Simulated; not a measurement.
## La2HfO5: Electric field gradients

The cell is a computed structure from the Materials Project (it need not be an observed phase), atoms as given.

```cif
data_La2HfO5
_symmetry_space_group_name_H-M 'Cmcm'
_symmetry_Int_Tables_number 63
_cell_length_a 4.2283
_cell_length_b 12.0188
_cell_length_c 11.1953
_cell_angle_alpha 90.000
_cell_angle_beta 90.000
_cell_angle_gamma 90.000
loop_
_atom_site_label
_atom_site_type_symbol
_atom_site_symmetry_multiplicity
_atom_site_Wyckoff_symbol
_atom_site_fract_x
_atom_site_fract_y
_atom_site_fract_z
La La 8 f 0.5000 0.6384 0.0715
Hf Hf 4 c 0.5000 0.6704 0.7500
O7 O 8 f 0.5000 0.5509 0.6204
O8 O 8 f 0.5000 0.7828 0.9028
O11 O 4 c 0.5000 0.7830 0.2500
```

One atom of each set is listed; the run and its k-mesh use a cell of 16 atoms with edges of 6.37, 6.37, 11.20 Å.

Computed with an electronic-structure code: DFT, PBE, plane waves and PAW, scalar-relativistic, 420 eV cutoff, Γ-centred 6×6×2 k-points, Fermi–Dirac smearing 0.02 eV.

Conventions: |V_zz| ≥ |V_yy| ≥ |V_xx|, η = (V_xx − V_yy)/V_zz, C_Q = eQV_zz/h.

139La: I = 7/2, Q = 206.0 mb; Hf-177: I = 7/2, Q = 3365 mb; ¹⁷O: I = 5/2, Q = -25.58 mb. Quadrupole moments are those of Pyykkö's year-2017 table.

Problem. What field gradients does the calculation give at each kind of site?

Solution. 

```json
{"site": "La", "atoms": "4", "first shell": "6 O at 2.33–2.65 Å", "V_zz (10²¹ V/m²)": "13.55", "η": "0.94", "C_Q (MHz)": "67.5"}
{"site": "Hf", "atoms": "2", "first shell": "6 O at 2.04–2.19 Å", "V_zz (10²¹ V/m²)": "19.78", "η": "0.89", "C_Q (MHz)": "1610"}
{"site": "O7", "atoms": "4", "first shell": "1 Hf at 2.04 Å, 2 La at 2.34–2.39 Å", "V_zz (10²¹ V/m²)": "1.49", "η": "0.80", "C_Q (MHz)": "-0.920"}
{"site": "O8", "atoms": "4", "first shell": "1 Hf at 2.18 Å, 3 La at 2.33–2.56 Å", "V_zz (10²¹ V/m²)": "1.58", "η": "0.67", "C_Q (MHz)": "-0.976"}
{"site": "O11", "atoms": "2", "first shell": "2 Hf at 2.19 Å, angle 150°; also 2 La at 2.65 Å", "V_zz (10²¹ V/m²)": "2.13", "η": "0.77", "C_Q (MHz)": "-1.32"}
```

Without spin–orbit coupling the gradients at and beside Hf can be off by some per cent, at some sites by more. Where η is near 1 the sign of V_zz means little.

Hardware: 1 thread of Arm Neoverse V2 (aarch64; 28 cores open to the job, memory cap 2.5 GiB, no GPU), a shared host with a load of 0.7 a core. Wall time 86 s, CPU time 86 s, peak memory 0.91 GiB.
